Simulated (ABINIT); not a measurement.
Runs of ABINIT 10.8.3 (patched build) on Al2O3. It takes space group P-3m1 (No. 164, trigonal). The conventional cell has a = 3.017 Å, b = 3.017 Å, c = 7.575 Å, α = 90.00°, β = 90.00°, γ = 120.00°. Al (site symmetry 3m) has 4 O at 1.68 to 1.84 Å as nearest neighbours. O (site symmetry -3m) has 2 Al at 1.68 Å as nearest neighbours. O (site symmetry 3m) has 3 Al at 1.84 Å as nearest neighbours. Measurements of this composition are mostly on another form, of space group No. 167.

```tsv
task	level	potentials or basis	cell	gap on the mesh (eV)	pressure (GPa)	largest force (eV/Å)
single point	PBE	JTH PAW PBE v2.0	atoms moved at random, drawn with an rms of 0.05 Å	2.96	1.9	2.42
band structure	PBEsol	JTH PAW PBE v2.0	as given	2.18	(b)	0.13
single point	PBE	JTH PAW PBE v2.0	as given	2.28	(a)	0.06
band structure	LDA	JTH PAW LDA v2.0	as given	2.18	-8.6	0.47
```

Alike in all rows: no spin polarisation; k mesh 10 × 10 × 4; cutoff (eV) 626; smearing fermi-dirac 0.05 eV.

Problem. Fill in the values left out.

Solution. (a) 0.0; (b) -2.6.

Caveats: the atomic spheres overlap; the PAW data sets were made with another functional, which shifts forces and pressure a little (some runs).

A k mesh can miss the band edges.

Wall time of the runs with 5 atoms in the input: LDA band structure, 2.4 min; PBEsol band structure, 2.8 min; PBE single point (2 runs), 87 s to 5.2 min each. They ran on one thread of Arm Neoverse V1. Launch command: `abinit run.abi > log 2>&1`. The times give a sense of scale, and aren't a controlled comparison. The hosts were shared with other jobs, which can slow a run.
